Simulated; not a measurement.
# MgNb2Pb3O9: a run for the field gradients

```yaml
crystal:
  lattice:
    - [4.127125, 0.0, 0.0]
    - [0.035303, 5.784547, 0.0]
    - [0.091523, 2.862007, 8.754401]
  atoms:
    - { symbol: Mg, position: [0.482231, 0.480543, 0.006598] }
    - { symbol: Nb, position: [0.452582, 0.820343, 0.348071] }
    - { symbol: Nb, position: [0.521527, 0.163462, 0.668519] }
    - { symbol: Pb, position: [0.996516, 0.627319, 0.728773] }
    - { symbol: Pb, position: [0.948311, 0.337956, 0.287034] }
    - { symbol: Pb, position: [0.898098, 0.942533, 0.015231] }
    - { symbol: O, position: [0.496681, 0.338596, 0.821725] }
    - { symbol: O, position: [0.517809, 0.665083, 0.17874] }
    - { symbol: O, position: [0.496794, 0.990195, 0.505318] }
    - { symbol: O, position: [0.503589, 0.841776, 0.829461] }
    - { symbol: O, position: [0.49668, 0.491548, 0.500047] }
    - { symbol: O, position: [0.515352, 0.147535, 0.183556] }
    - { symbol: O, position: [0.994135, 0.162481, 0.667975] }
    - { symbol: O, position: [0.99449, 0.825492, 0.337717] }
    - { symbol: O, position: [0.988625, 0.517549, 0.004134] }
kpoints:
  mp_grid: { grid: [5, 4, 3] }
scf:
  occupations: { method: fermi_dirac, width: 0.02 }
  lower_state_search: standard
hamiltonian:
  xc: pbe
  pseudopotentials: { kind: nc }
output:
  forces: true
  stress: true
  populations: true
  efg:
    quadrupole_moments_barn: { Mg: 0.1994, Nb: -0.32, O: -0.02558 }
    contact_densities: true
basis:
  ecutrho_ratio: 6
```

```sh
dft run input.yaml --threads 1 --pin off --max-ram 2560MiB --backend cpu --events-out ev --progress --plain --runs-dir out
```

Problem. Does this calculation finish, and if not, why?

Solution. The program refused the input. The program says:

```
Error: output.efg without hamiltonian.pseudopotentials.kind: paw|paw_fr|all_electron or hamiltonian.pseudopotentials.kind: all_electron — the all-electron EFG reconstruction needs the PAW one-centre densities; drop the efg request, or set kind: paw (paw_fr under spin-orbit coupling) (under a functional that reads the kinetic-energy density, kind: paw is refused in some combinations and carries risks of its own in the rest: see hamiltonian.xc for the refusals and hamiltonian.pseudopotentials.kind for the risks, both in the input reference; kind: paw is refused beside gw.static_remainder)
```

Against a sound input the change was `hamiltonian.pseudopotentials`: {kind: paw} → {kind: nc}; `basis.ecutrho_ratio`: not typed → 6; `scf.lower_state_search`: not typed → standard. The message points to `hamiltonian.pseudopotentials`.

With the sound settings the run converges and gives V_zz (10²¹ V/m²) Mg -1.41 (η 0.23), Nb2 6.11 (η 0.28), Nb3 6.08 (η 0.20), Pb4 -22.1 (η 0.57), Pb5 -20.7 (η 0.31), Pb6 -25.0 (η 0.73), among others; a site carries the number of its first atom in the input. The largest force is 0.5 eV/Å, so the atoms aren't at the calculated equilibrium and relaxing them would move these values. Spin–orbit coupling is left out, which by the program's warning shifts gradients at and beside Pb by some per cent, and by up to a factor of two.
